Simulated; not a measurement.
## How much do the gradients of Zn3P2O8 depend on the method?

Cell: an entry of the Crystallography Open Database (COD), its atoms then relaxed with PBE in this cell.

```cif
data_Zn3P2O8
_symmetry_space_group_name_H-M 'C2/c'
_symmetry_Int_Tables_number 15
_cell_length_a 8.1400
_cell_length_b 5.6300
_cell_length_c 15.0400
_cell_angle_alpha 90.000
_cell_angle_beta 105.130
_cell_angle_gamma 90.000
loop_
_atom_site_label
_atom_site_type_symbol
_atom_site_symmetry_multiplicity
_atom_site_Wyckoff_symbol
_atom_site_fract_x
_atom_site_fract_y
_atom_site_fract_z
Zn1 Zn 4 e 0.5000 0.2351 0.7500
Zn3 Zn 8 f 0.7611 0.0533 0.5677
P P 8 f 0.1555 0.0682 0.6292
O11 O 8 f 0.2194 0.8971 0.5627
O15 O 8 f 0.2860 0.0753 0.7231
O19 O 8 f 0.6091 0.8077 0.5801
O23 O 8 f 0.4875 0.4584 0.6446
```

One atom of each set is listed; the run and its k-mesh use a cell of 26 atoms with edges of 4.95, 4.95, 15.04 Å.

First run. Method: Kohn–Sham DFT, PBE, plane waves and PAW, scalar-relativistic, 420 eV cutoff, Γ-centred 5×5×2 k-points, Fermi–Dirac smearing 0.02 eV.

```
site  V_zz (10²¹ V/m²)     η
 Zn1             -5.19  0.56
 Zn3             -5.50  0.91
   P              1.83  0.88
 O11              9.58  0.92
 O15              9.79  0.59
 O19              9.96  0.50
 O23             -9.27  0.94
```

Second run. The same atoms and settings, except that the gradients are read without the response of the frozen cores to their surroundings (frozen_core: stored), which the first run includes.

Problem. Given the first result, estimate the second.

Solution. 

```json
{"site": "Zn1", "V_zz": "-5.07", "η": "0.52", "change of V_zz": "+0.12"}
{"site": "Zn3", "V_zz": "-5.45", "η": "0.91", "change of V_zz": "+0.05"}
{"site": "P", "V_zz": "1.90", "η": "0.94", "change of V_zz": "+0.07"}
{"site": "O11", "V_zz": "9.87", "η": "0.91", "change of V_zz": "+0.29"}
{"site": "O15", "V_zz": "10.08", "η": "0.59", "change of V_zz": "+0.29"}
{"site": "O19", "V_zz": "10.26", "η": "0.50", "change of V_zz": "+0.30"}
{"site": "O23", "V_zz": "-9.53", "η": "0.94", "change of V_zz": "-0.26"}
```

The largest change of V_zz is on O19, from 9.96 to 10.26. In per cent, |V_zz| changes by -2 to -1 on Zn, +4 on P, +3 on O (all sites that start above 0.5).

The database entry as given showed forces above 3 eV/Å or a pressure above 30 GPa, though relaxing it moves no atom far.

Of two timed runs behind this (inputs of 26 atoms), the shorter took 77 s of wall time and the longer 4.2 min, on one thread of Arm Neoverse V1. Launch command: `dft run input.yaml --threads 1 --pin off --max-ram 3072MiB --backend cpu --events-out ev --progress --plain --runs-dir out`. The hosts were shared, and the program was a development build.
